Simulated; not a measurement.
# SF6: the band gap up the ladder of functionals

One table from this session's results is given with a row withheld; the runs are named, their logs left out.

The runs shown are made with an electronic-structure code. PAW datasets, plane waves. (Simulation; spin polarisation is off.)

**The structure to begin with**

The cell was relaxed beforehand with r2SCAN+rVV10.

It is cubic, Im-3m (No. 229); a = 5.704 Å in the conventional setting, 13.26 Å³ an atom. Near S stand 6 F at 1.57 Å; near F stand 1 S at 1.57 Å.

The structure in full:

```cif
data_structure
_symmetry_space_group_name_H-M 'P 1'
_symmetry_Int_Tables_number 1
_cell_length_a 4.9401
_cell_length_b 4.9401
_cell_length_c 4.9401
_cell_angle_alpha 109.471
_cell_angle_beta 109.471
_cell_angle_gamma 109.471
_cell_volume 92.81
loop_
_atom_site_label
_atom_site_type_symbol
_atom_site_fract_x
_atom_site_fract_y
_atom_site_fract_z
_atom_site_occupancy
S1 S 0.00000 0.00000 0.00000 1
F1 F 0.72426 0.72426 0.00000 1
F2 F 0.27574 0.27574 0.00000 1
F3 F 0.00000 0.27574 0.27574 1
F4 F 0.00000 0.72426 0.72426 1
F5 F 0.72426 0.00000 0.72426 1
F6 F 0.27574 0.00000 0.27574 1
```

The first run:

The input, input.yaml:

```yaml
crystal:
  lattice:
    - [-2.8521476216, 2.8521476216, 2.8521476216]
    - [2.8521476216, -2.8521476216, 2.8521476216]
    - [2.8521476216, 2.8521476216, -2.8521476216]
  atoms:
    - { symbol: S, position: [0.0, 0.0, 0.0] }
    - { symbol: F, position: [0.7242562314, 0.7242562314, 0.0] }
    - { symbol: F, position: [0.2757437686, 0.2757437686, 0.0] }
    - { symbol: F, position: [0.0, 0.2757437686, 0.2757437686] }
    - { symbol: F, position: [0.0, 0.7242562314, 0.7242562314] }
    - { symbol: F, position: [0.7242562314, 0.0, 0.7242562314] }
    - { symbol: F, position: [0.2757437686, 0.0, 0.2757437686] }
kpoints:
  mp_grid: { grid: [6, 6, 6] }
  band_path:
    path:
      - [[0.0, 0.0, 0.0], [0.5, -0.5, 0.5], [1.442110313129e-18, -1.442110313129e-18, 0.5], [0.0, 0.0, 0.0], [0.25, 0.25, 0.25], [0.5, -0.5, 0.5]]
      - [[0.25, 0.25, 0.25], [1.442110313129e-18, -1.442110313129e-18, 0.5]]
    npoints: 10
hamiltonian:
  xc: pbe
scf:
  occupations: { method: fermi_dirac, width: 0.02 }
  n_extra_bands: 5
output:
  forces: true
  stress: true
  eigenvalues: true
  write_density: true
  write_potential: true
  elf: true
  volumetric_format: npy
```

Run with:

```sh
$ dft run input.yaml --threads 4 --pin off --max-ram 5529MiB --backend cpu --events-out ev --progress --plain --runs-dir out
```

Among the steps run: PBE bands along the symmetry lines; r2SCAN at the same geometry; Single point with HSE06; Single point with PBE0.

One of the session's tables, all rows but one given; the rest of the session is left out.

```
 level  gap (eV)
   PBE      6.42
r2SCAN         ?
 HSE06      9.08
  PBE0      9.87
```

**Question.** Estimate the row for r2SCAN.

**Answer.** gap (eV): 7.34. In the column «gap (eV)» it lies between PBE (6.42) and HSE06 (9.08).

Meshes: PBE 6×6×6, r2SCAN 6×6×6, HSE06 4×4×4, PBE0 4×4×4

In words: The gap runs from 6.42 eV (PBE) to 9.87 eV (PBE0). PBE reaches 71 % of the HSE06 value, and r2SCAN 81 %. PBE0 lies 0.79 eV above HSE06, which differs from it by screening the long-range exchange.

Caveats from the session: Warnings in the runs' records: stress exchange threshold loose, stress scf threshold loose.

Wall-clock times with 7 atoms in the input: PBE band structure, 2.5 s; r2SCAN single point, 3.5 s; HSE06 single point, 25 s; PBE0 single point, 25 s. They ran on 4 threads of Arm Neoverse V1. Each time covers all that its run computed. The hosts were shared, so the times are rough. The program was a development build.
